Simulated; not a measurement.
Take a crystal in which S has been replaced by Se on all its sites, with the cell rescaled by a rough guess (in some cases also distorted within its space group) and nothing relaxed:

```cif
data_structure
_symmetry_space_group_name_H-M 'P 1'
_symmetry_Int_Tables_number 1
_cell_length_a 4.2797
_cell_length_b 4.2797
_cell_length_c 4.2797
_cell_angle_alpha 60.000
_cell_angle_beta 60.000
_cell_angle_gamma 60.000
_cell_volume 55.43
loop_
_atom_site_label
_atom_site_type_symbol
_atom_site_fract_x
_atom_site_fract_y
_atom_site_fract_z
_atom_site_occupancy
Hg1 Hg 0.00000 0.00000 0.00000 1
Se1 Se 0.50000 0.50000 0.50000 1
```

These are results of an electronic-structure code, DFT PBE, scalar-relativistic, plane waves, PAW, not measurements.

Plane waves to 420 eV, a k mesh through Γ of 12×12×12 on the computed 2-atom cell and Gaussian smearing (0.10 eV); no spin polarisation.

(1) Will this cell want to expand or contract, and how hard?

(2) Is it a metal on this mesh?

(3) What is its energy against the elements in their standard states?

Spin-orbit coupling is left out, which matters for the bands of heavy elements.

Answers

(1) The pressure is -5.3 GPa (positive in compression), so the cell would contract.

(2) Yes, a band crosses the Fermi level.

(3) +0.003 eV/atom at this unrelaxed geometry, with the elements in the same functional.

This rock-salt form isn't the usual stable structure of the compound.

Time and hardware: 3 timed runs behind this needed 6.9 to 12 s of wall time each, on one thread (processor not recorded). Among them: PBE single point, 6.9 s. The program was a development build.
